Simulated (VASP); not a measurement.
The system is TaC.

```
CELL_PARAMETERS angstrom
0.00000 2.22300 2.22300
2.22300 0.00000 2.22300
2.22300 2.22300 0.00000
ATOMIC_POSITIONS crystal
Ta 0.00000 0.00000 0.00000
C 0.50000 0.50000 0.50000
```

Base run:

* Program: VASP 6.6.1
* Functional: PBE
* Potentials or basis: VASP PAW PBE potentials, release 64 (Ta_pv, C)
* Cutoff: 520 eV
* k mesh: 10 × 10 × 10
* Occupations: fermi-dirac, width 0.05 eV
* Spin: no spin polarisation

Its results: band gap on the k mesh none (metal or under the smearing width); pressure 7.3 GPa.

Problem. After a change of settings the same cell gave: band gap on the k mesh none (metal or under the smearing width); pressure -0.7 GPa. Which change was it?
A. functional from PBE to PBEsol
B. occupations from fermi-dirac, width 0.05 eV to gaussian, width 0.02 eV; further incar settings from ALGO = Normal; EDIFF = 1e-07; NBANDS = 14 to ALGO = Fast; EDIFF = 1e-06
C. occupations from fermi-dirac, width 0.05 eV to gaussian, width 0.02 eV; further incar settings from ALGO = Normal; EDIFF = 1e-07; NBANDS = 14 to ALGO = Normal; EDIFF = 1e-06
D. occupations from fermi-dirac, width 0.05 eV to gaussian, width 0.02 eV; further incar settings from ALGO = Normal; EDIFF = 1e-07; NBANDS = 14 to ALGO = Fast; EDIFF = 1e-08

Solution. A.

PBEsol binds more tightly than PBE, so the same cell stands under less pressure.

Caveats: the PAW data sets were made with another functional, which shifts forces and pressure a little (some runs).

Run times: 6 timed runs behind this (inputs of 2 atoms) needed 5.9 to 14 s of wall time each (median 9.3 s), on one MPI rank of various Intel Xeon processors. Among them: PBE single point, 7.2 s; PBEsol single point, 13 s. Launch command: `mpirun -np 1 vasp_std > vasp.out`. This isn't a like-for-like benchmark. The hosts were shared, so the times are rough.
